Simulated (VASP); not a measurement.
The system is YSi.

```
Y Si
1.0
     2.11777   -5.22805    0.00000
     2.11777    5.22805    0.00000
     0.00000    0.00000    3.80368
Y Si
2 2
Direct
  0.14059 0.85941 0.25000
  0.85941 0.14059 0.75000
  0.42379 0.57621 0.25000
  0.57621 0.42379 0.75000
```

The cell is a database's computed one.

Base run:

| Quantity | Value |
| --- | --- |
| Program | VASP 6.6.1 |
| Functional | r2SCAN |
| Potentials or basis | VASP PAW PBE potentials, release 64 (Y_sv, Si) |
| Cutoff | 520 eV |
| k mesh | 10 × 10 × 10 |
| Occupations | methfessel-paxton, width 0.1 eV |
| Spin | no spin polarisation |

Its results: pressure 3.0 GPa; largest force 0.073 eV/Å.

Question: The run is repeated on the same cell with these changes: functional from r2SCAN to LDA; potentials or basis from VASP PAW PBE potentials, release 64 (Y_sv, Si) to VASP PAW LDA potentials, release 64 (Y_sv, Si). What comes out?

Answer: Pressure -2.2 GPa; largest force 0.033 eV/Å.

Caveats: the PAW data sets were made with another functional, which shifts forces and pressure a little (some runs).

Wall time of the runs with 4 atoms in the input: LDA band structure, 3 min; r2SCAN band structure, 11 min. They ran on 4 MPI ranks of Intel Xeon Platinum 8559C (Emerald Rapids). Launch command: `mpirun -np 4 vasp_std > vasp.out`. Each time covers all that its run computed. The hosts were shared with other jobs.
